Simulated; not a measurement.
## A run on VO₂ that went wrong

Intended: VO₂, PBE, plane waves and PAW. The input:

```yaml
crystal:
  lattice:
    - [8.5151093113, 0.0, 0.0]
    - [0.0, 5.4783182187, 0.0]
    - [-0.2725364103, 0.0, 8.7206171092]
  atoms:
    - { symbol: V, position: [0.0, 0.0, 0.0], spin: 0.91 }
    - { symbol: V, position: [0.5, 0.5, 0.5], spin: 0.82 }
    - { symbol: O, position: [0.761, 0.5, 0.206] }
    - { symbol: O, position: [0.239, 0.5, 0.794] }
    - { symbol: O, position: [0.726, 0.0, 0.704] }
    - { symbol: O, position: [0.274, 0.0, 0.296] }
basis:
  ecutwfc: 420
kpoints:
  mp_grid: { grid: [4, 4, 4] }
hamiltonian:
  xc: pbe
scf:
  occupations: { method: gaussian, width: 0.1 }
  max_iter: 70
output:
  forces: true
  stress: true
  eigenvalues: true
  populations: true
magnetization:
  spin_polarized: true
```

Command:

```bash
dft run input.yaml --threads 1 --pin off --max-ram 2560MiB --backend cpu --events-out ev --progress --plain --runs-dir out
```

The program printed (HF is the Harris–Foulkes energy, dr2 the density residual in eV):

```text
Pseudopotential: O, paw, valence charge 6, recommended cutoff 420 eV (normal)
Crystal: 6 atoms, lattice volume = 406.804 Å³
Basis set: ecut = 420 eV, 7945 PW (Γ), exchange–correlation on 120×80×120 points (8 copies of the dense FFT grid, shifted against one another)
Bands: 32, of which v1, the nominal top of the filled ones, is band 25 counted from 1 (24 counted from 0)
Symmetry: 4 space group operations
Space group: P2/m (ITA 10), of the structure as read, at distance tolerance 7.4e-5 Å
k-points: 30 of 64
Starting moments: Σ|m| = 1.73 μB on 2 of 6 sites
SCF iter   1: HF=-8072.698405 eV  Δρ=1.59e-1 (↑1.59e-1 ↓5.56e-2) dr2=1.49e2  dr2_m=3.03e1  M=9.073 μB ∫|m|=10.990 μB
automatic band count: the SCF goes on with 38 bands, as 32 were too few: the levels above may hold too much charge
SCF iter   2: HF=-8072.174504 eV  Δρ=7.00e-2 (↑7.00e-2 ↓5.54e-2) dr2=7.22e1  dr2_m=3.62e0  M=4.685 μB ∫|m|=8.991 μB
SCF iter   3: HF=-8088.883691 eV  Δρ=1.14e-1 (↑1.14e-1 ↓9.58e-2) dr2=2.96e2  dr2_m=5.46e0  M=9.583 μB ∫|m|=9.737 μB  recentre
SCF iter   4: HF=-8065.604122 eV  Δρ=4.53e-2 (↑4.53e-2 ↓3.76e-2) dr2=3.60e1  dr2_m=1.49e0  M=3.651 μB ∫|m|=8.109 μB
   ...
SCF iter  44: HF=-8068.097888 eV  Δρ=1.77e-5 (↑1.77e-5 ↓9.93e-7) dr2=2.45e-6  dr2_m=2.77e-7  M=2.000 μB ∫|m|=13.373 μB
SCF iter  45: HF=-8068.097888 eV  Δρ=1.19e-6 (↑1.19e-6 ↓5.29e-7) dr2=8.29e-9  dr2_m=1.01e-9  M=2.000 μB ∫|m|=13.372 μB
SCF iter  46: F=-8068.097888 eV  HF=-8068.097888 eV  Δρ=2.68e-6 (↑2.68e-6 ↓4.16e-7) dr2=5.44e-8  dr2_m=5.95e-9  M=2.000 μB ∫|m|=13.372 μB
SCF 1 converged in 46 iterations: F = -8068.097888 eV  dr2 = 5.44e-8
SCF converged after 46 iterations
Magnetization: 2.0000 μB (26.0000 up, 24.0000 down)
Absolute magnetization: 13.3715 μB (∫|ρ↑−ρ↓|, with the PAW one-centre terms)
Per-site moments (μB) at R_I (Å): [(3.4548, 1.4131), (3.4373, 1.4214), (-1.4116, 1.4214), (-1.4116, 1.4214), (-1.3739, 1.4131), (-1.3739, 1.4131)]
Free energy (F): -8068.097888 eV
E sigma→0 (E₀):  -8068.087891 eV
Entropy (-TS):   -0.019994 eV (-3.332 meV/atom)
Fermi energy:    -2.980737 eV
--- Forces (eV/Å), atoms counted from 1 ---
  atom   1  V     -0.00000000     0.00000000     0.00000000
  atom   2  V      0.00000000     0.00000000     0.00000000
  atom   3  O     -0.02985313     0.00000000     0.19086771
  atom   4  O      0.02985313    -0.00000000    -0.19086771
  atom   5  O      0.02321600    -0.00000000     0.12960882
  atom   6  O     -0.02321600     0.00000000    -0.12960882
--- Stress (GPa, compression-positive) ---
       -3.508167       0.000000      -0.080300
        0.000000      -2.609709       0.000000
       -0.080316       0.000000      -3.771231
  P = ⅓ Tr σ = -3.2964 GPa (-32.964 kbar)
```

**Question.** Which fault does the input hold?
A. A smearing wider than the gap allows
B. A Hubbard U on a species that isn't in the cell
C. Cartesian positions typed as fractional ones
D. A relaxation cut at too few steps
E. Lattice vectors in bohr read as angstrom

**Answer.** E. Every length is 1.89 times too long, so the atoms are nearly free. The cure is the vectors in angstrom.

The change to the input (which also takes the mesh and iteration limit and starting moments of the reference run):

```diff
 crystal:
   lattice:
-    - [8.5151093113, 0.0, 0.0]
-    - [0.0, 5.4783182187, 0.0]
-    - [-0.2725364103, 0.0, 8.7206171092]
+    - [4.506, 0.0, 0.0]
+    - [0.0, 2.899, 0.0]
+    - [-0.14422, 0.0, 4.61475]
   atoms:
-    - { symbol: V, position: [0.0, 0.0, 0.0], spin: 0.91 }
+    - { symbol: V, position: [0.0, 0.0, 0.0], spin: 0.89 }
 kpoints:
-  mp_grid: { grid: [4, 4, 4] }
+  mp_grid: { grid: [8, 12, 8] }
 scf:
-  max_iter: 70
```

The mended run converges, with a pressure of -2.22 GPa, a largest force of 2.049 eV/Å, no gap, site moments (μB) V +0.83, V +0.75, O -0.05 (×2). The faulty run's energy lay 5.02 eV per atom higher.

The mended run took 90 s on 1 thread of Arm Neoverse V1, with other jobs on the host, peak memory 0.85 GiB.

This form isn't the usual stable structure of the compound.